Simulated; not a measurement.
**NaGa$_{4}$: computed properties**

All numbers below come from an electronic-structure code, DFT r2SCAN, scalar-relativistic, plane waves, PAW.

Cutoff 500 eV; k points 12×12×12 on the computed 5-atom cell (Γ-centred); Gaussian smearing, width 0.10 eV; no spin polarisation.

The structure is relaxed at this level of theory with its symmetry kept. Whether it is the stable form of this composition wasn't checked.

It takes space group I4/mmm (No. 139, tetragonal). The conventional cell has a = 4.191 Å, b = 4.191 Å, c = 11.144 Å, α = 90.00°, β = 90.00°, γ = 90.00°. Na (site symmetry 4/mmm) has 16 Ga at 3.21 to 3.49 Å as nearest neighbours. Ga (site symmetry 4mm) has 5 Ga at 2.47 to 2.61 Å as nearest neighbours. Ga (site symmetry -4m2) is surrounded by 8 Ga at 2.61 to 2.96 Å.

```json
{
  "Volume per atom": "19.57 Å³",
  "Formation energy from the elements' standard states (uncorrected)": "-0.185 eV/atom",
  "Generalised Kohn–Sham band gap": "none (metal)",
  "Density of states at the Fermi level": "0.83 states/eV per cell",
  "Löwdin character within 0.5 eV of the Fermi level": "Ga 4p 79 %, Ga 4s 17 %",
  "Bader charges (e)": "Na (1 in the cell) 0.84, Ga (2 in the cell) -0.32, Ga (2 in the cell) -0.10"
}
```

Cost: 1 run of about 5.6 core-minutes, on AMD EPYC 7R43 (Zen 3) (shared hosts).